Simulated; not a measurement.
# Na2CdH4S2O10: 17O NMR of the central transition

Cell: an entry of the Crystallography Open Database (COD), its atoms then relaxed with PBE in this cell.

Space group P2_1/c (No. 14); a = 5.9080, b = 13.0330, c = 5.5670 Å, β = 106.03°.

| site | Wyckoff | site symmetry | x | y | z |
| --- | --- | --- | --- | --- | --- |
| Na | 4e | 1 | 0.5839 | 0.1163 | 0.2655 |
| Cd | 2a | -1 | 0.0000 | 0.0000 | 0.0000 |
| H7 | 4e | 1 | 0.6777 | 0.1632 | 0.8252 |
| H11 | 4e | 1 | 0.9079 | 0.2124 | 0.0084 |
| S | 4e | 1 | 0.2427 | 0.1188 | 0.5846 |
| O19 | 4e | 1 | 0.2504 | 0.0409 | 0.3865 |
| O23 | 4e | 1 | 0.2938 | 0.0625 | 0.8309 |
| O27 | 4e | 1 | 0.0089 | 0.1684 | 0.5268 |
| O31 | 4e | 1 | 0.8044 | 0.1506 | 0.9831 |
| O35 | 4e | 1 | 0.4359 | 0.1943 | 0.5968 |

One atom of each set is listed.

Level of theory: DFT, PBE, plane waves and PAW, scalar-relativistic, 420 eV cutoff, Γ-centred 4×2×4 k-points, Fermi–Dirac smearing 0.02 eV.

17O has I = 5/2 and Q = -25.58 mb (Pyykkö 2018); at 23.5 T its Larmor frequency is ν₀ = 135.7 MHz. Only the quadrupole interaction is simulated: positions count from each site's isotropic chemical shift, and J coupling is left out, as are shift anisotropy and dipolar coupling, which fast spinning averages.

Question: Give C_Q, η, the quadrupolar product P_Q = |C_Q|(1 + η²/3)^½, the second-order isotropic shift and the breadth of the pattern (fast magic-angle spinning) for each O site.

Answer: 

```json
{"site": "O19", "first shell": "1 S at 1.51 Å; also 1 Cd at 2.31 Å, 2 Na at 2.46–2.80 Å", "C_Q (MHz)": "-8.77", "η": "0.12", "P_Q (MHz)": "8.79", "δ_QIS (ppm)": "-25.2", "breadth (kHz)": "7.59"}
{"site": "O23", "first shell": "1 S at 1.51 Å; also 1 Cd at 2.34 Å, 2 Na at 2.54–2.64 Å", "C_Q (MHz)": "-8.58", "η": "0.17", "P_Q (MHz)": "8.62", "δ_QIS (ppm)": "-24.2", "breadth (kHz)": "7.37"}
{"site": "O27", "first shell": "1 S at 1.48 Å; also 1 H at 1.66 Å, 1 Na at 2.62 Å", "C_Q (MHz)": "-8.50", "η": "0.12", "P_Q (MHz)": "8.52", "δ_QIS (ppm)": "-23.7", "breadth (kHz)": "7.13"}
{"site": "O31", "first shell": "2 H at 1.00 Å, 1 Cd at 2.27 Å, 1 Na at 2.34 Å", "C_Q (MHz)": "7.29", "η": "0.72", "P_Q (MHz)": "7.89", "δ_QIS (ppm)": "-20.3", "breadth (kHz)": "6.31"}
{"site": "O35", "first shell": "1 S at 1.49 Å; also 1 H at 1.68 Å, 2 Na at 2.47–2.70 Å", "C_Q (MHz)": "-8.45", "η": "0.12", "P_Q (MHz)": "8.47", "δ_QIS (ppm)": "-23.4", "breadth (kHz)": "7.04"}
```

δ_QIS = −(ν_Q²/30ν₀²)[I(I+1) − 3/4](1 + η²/3) × 10⁶ ppm with ν_Q = 3|C_Q|/[2I(2I−1)]; it falls as 1/B₀² in ppm, and the breadth as 1/B₀ in kHz.

At O19, O23, O27 and O35 V_zz points along its bond to S (within 4°) in each case.

Without spin–orbit coupling (the program notes it for Cd) the gradients can shift by some per cent, and by up to a factor of two, as the program warns. The entry's hydrogen positions were far off; the other atoms hardly move on relaxation.

Timing: the run behind this (38 atoms in its input) took 2.7 min on 4 threads of Arm Neoverse V1. Launch command: `dft run input.yaml --threads 4 --pin off --max-ram 8192MiB --backend cpu --events-out ev --progress --plain --runs-dir out`. The host was shared, so the time is rough. The program was a development build.
